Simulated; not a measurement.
# MnAu (Pm-3m): further runs, part 2 of 2

Earlier steps stand in the parts before.

### Step 9. Band structure, PBEsol, collinear spin, ferromagnetic start

input.yaml

```yaml
crystal:
  lattice:
    - [3.20775807, 0.0, 0.0]
    - [0.0, 3.20775807, 0.0]
    - [0.0, 0.0, 3.20775807]
  atoms:
    - { symbol: Au, position: [0.0, 0.0, 0.0] }
    - { symbol: Mn, position: [0.5, 0.5, 0.5], spin: 4.0 }
kpoints:
  mp_grid: { grid: [8, 8, 8] }
  band_path:
    path:
      - [0.0, 0.0, 0.0]
      - [0.0, 0.5, 0.0]
      - [0.5, 0.5, 0.0]
      - [0.0, 0.0, 0.0]
      - [0.5, 0.5, 0.5]
      - [0.0, 0.5, 0.0]
    npoints: 6
scf:
  occupations: { method: fermi_dirac, width: 0.05 }
hamiltonian:
  xc: pbesol
  pseudopotentials: { kind: all_electron, lapw: { basis_error: 0.001 } }
magnetization:
  spin_polarized: true
output:
  forces: true
  stress: true
  eigenvalues: true
```

Potentials or basis: all-electron LAPW, scalar-relativistic.

The run is started by

```bash
dft run input.yaml --threads 2 --pin off --max-ram 6144MiB --backend cpu --events-out ev --progress --plain --runs-dir out
```

The program printed:

```text
Warning: RAYON_NUM_THREADS=2 ignored (pool sized by the plan → 2); use --threads N
LAPW: plane waves up to 8.131 Å⁻¹, error target 1.0e-3 eV per atom; small_component_spin mean_spin; Mn in spheres of 1.345 Å, 15 of its electrons in bands, Dirac shells []; Au in spheres of 1.433 Å, 43 of its electrons in bands, Dirac shells [] (how accurate: hamiltonian.pseudopotentials.lapw.basis_error, Limitations)
Engine: dft, x86_64-unknown-linux-gnu
Pseudopotentials: kind: all_electron
Pseudopotential: Au, LAPW, valence charge 43, lapw/all_electron/scalar/gaussian/Au, Koelling and Harmon's equation, gaussian nucleus
Pseudopotential: Mn, LAPW, valence charge 15, lapw/all_electron/scalar/gaussian/Mn, Koelling and Harmon's equation, gaussian nucleus
Functional definition: PBEsol
  exchange = pbesol_x
  correlation = pbesol_c
Crystal: 2 atoms, lattice volume = 33.007 Å³
[... 47 lines left out ...]
  E_closure    = 0.000000  (closes the sum)
  E_atoms      = -548566.716174  (free atoms, spherical and without spin; not in F)
  Σ components = -548580.530497   (vs F -548580.530497, Δ=0.00e0)
  Basis errors (estimates in eV, not in F): energy 2.7e-4 per atom: plane waves 2.3e-4 (1.2e-4 summed), levels above the bands 5.5e-118, relativity 1.4e-8, radial functions 4.0e-5, core shells 1.7e-8; eigenvalues (radial functions only) 3.3e-6; not estimated: angular momenta, meshes, grids; target (lapw.basis_error) 1.0e-3; muffin-tin radii Mn 1.345 Å, Au 1.433 Å
--- Forces (eV/Å), atoms counted from 1 ---
  atom   1  Au    -0.00000000     0.00000000    -0.00000000
  atom   2  Mn    -0.00000000     0.00000000     0.00000000
  max |Σ_I F_I| component: 1.60e-29 eV/Å
--- Stress (GPa, compression-positive) ---
       -6.046240      -0.000000       0.000000
       -0.000000      -6.046240       0.000000
        0.000000       0.000000      -6.046240
  P = ⅓ Tr σ = -6.0462 GPa (-60.462 kbar)
--- Band table (eV; the first three rows and the last of 70) ---
  k-point 0 ↑: bands = ["-303.3868", "-303.3868", "-303.3868", "-303.3645", "-303.3645", "-86.2992", "-61.3672", "-59.3609", "-59.3448", "-59.3448", "-59.3448", "-59.3321", "-59.3321", "-59.3321", "-37.6585", "-37.6585", "-37.6585", "-30.2222", "-30.2222", "-30.2222", "10.4190", "13.4572", "13.4572", "15.4088", "15.4088", "15.4088", "17.3798", "17.3798", "18.2725", "18.2725", "18.2725", "25.8483", "25.8483", "25.8483", "31.1867", "32.9605", "32.9605", "37.1975"]
  k-point 1 ↑: bands = ["-303.3868", "-303.3868", "-303.3868", "-303.3645", "-303.3645", "-86.2991", "-61.3669", "-59.3609", "-59.3448", "-59.3448", "-59.3448", "-59.3321", "-59.3321", "-59.3321", "-37.6630", "-37.6581", "-37.6581", "-30.2260", "-30.2221", "-30.2221", "10.6889", "13.5525", "13.6026", "15.3710", "15.3710", "15.4753", "17.2628", "17.4248", "18.0531", "18.0531", "18.1904", "24.2763", "26.4166", "26.4166", "31.7742", "32.7854", "34.2355", "36.9118"]
  k-point 2 ↑: bands = ["-303.3868", "-303.3868", "-303.3868", "-303.3645", "-303.3645", "-86.2989", "-61.3664", "-59.3609", "-59.3448", "-59.3448", "-59.3448", "-59.3321", "-59.3321", "-59.3321", "-37.6738", "-37.6571", "-37.6571", "-30.2352", "-30.2219", "-30.2219", "11.4426", "13.8124", "13.9836", "15.2800", "15.2800", "15.6550", "16.9491", "17.5293", "17.5980", "17.5980", "17.9731", "21.6789", "27.9010", "27.9010", "31.8749", "32.3733", "36.4704", "36.9097"]
  k-point 34 ↓: bands = ["-303.3739", "-303.3739", "-303.3739", "-303.3538", "-303.3538", "-86.2157", "-59.3410", "-59.3268", "-59.3268", "-59.3268", "-59.3157", "-59.3157", "-59.3157", "-57.2092", "-37.5908", "-37.5908", "-37.5908", "-26.1676", "-26.1676", "-26.1676", "14.0787", "14.0787", "14.0787", "16.8175", "16.8175", "18.4880", "18.4880", "18.4880", "21.9336", "21.9336", "22.8509", "26.6038", "26.6038", "26.6038", "26.7784", "27.4257", "27.4257", "27.4257"]
```

bands.tsv:

```text
[... 43 lines left out ...]
```

Run time: 16 s. Hardware: 2 threads of AMD EPYC 7R13 (Zen 3), shared host; peak memory 0.53 GiB.

Results:

- Free energy: -548580.5305 eV
- Pressure: -6.0 GPa
- Band gap along the path: none (metal or under the smearing width)
- Net moment: 4.06 μB per cell
- Absolute moment: 4.21 μB per cell
- Site moments: Au +0.06; Mn +3.94 μB

Levels at the corners of the path, in eV from the Fermi level:
Spin up:
```
point  band 28  band 29  band 30  band 31  band 32  band 33  band 34  band 35
    Γ    -2.36    -1.47    -1.47    -1.47     6.11     6.11     6.11    11.45
    X    -2.66    -2.66    -2.19    -2.15    -1.27    12.01    12.01    12.10
    M    -1.89    -1.23    -1.23    -0.98    -0.98     2.44     5.02    12.72
    Γ    -2.36    -1.47    -1.47    -1.47     6.11     6.11     6.11    11.45
    R    -2.98    -1.87    -1.87     3.14     5.41     5.45     5.45     5.45
    X    -2.66    -2.66    -2.19    -2.15    -1.27    12.01    12.01    12.10
```
Spin down:
| point | band 23 | band 24 | band 25 | band 26 | band 27 | band 28 | band 29 | band 30 | band 31 | band 32 |
| --- | --- | --- | --- | --- | --- | --- | --- | --- | --- | --- |
| Γ | -5.94 | -3.95 | -3.95 | -3.95 | 0.84 | 0.84 | 1.85 | 1.85 | 1.85 | 6.62 |
| X | -4.49 | -4.49 | -4.01 | -3.68 | -2.09 | -0.01 | 0.57 | 0.57 | 1.42 | 2.39 |
| M | -4.76 | -4.76 | -2.97 | -1.49 | -0.58 | -0.58 | 1.16 | 1.89 | 1.89 | 2.16 |
| Γ | -5.94 | -3.95 | -3.95 | -3.95 | 0.84 | 0.84 | 1.85 | 1.85 | 1.85 | 6.62 |
| R | -5.66 | -2.92 | -2.92 | -1.25 | -1.25 | -1.25 | 2.19 | 2.19 | 3.11 | 6.87 |
| X | -4.49 | -4.49 | -4.01 | -3.68 | -2.09 | -0.01 | 0.57 | 0.57 | 1.42 | 2.39 |

Caveat: spin-orbit coupling is left out, which moves the levels of the heavy elements.
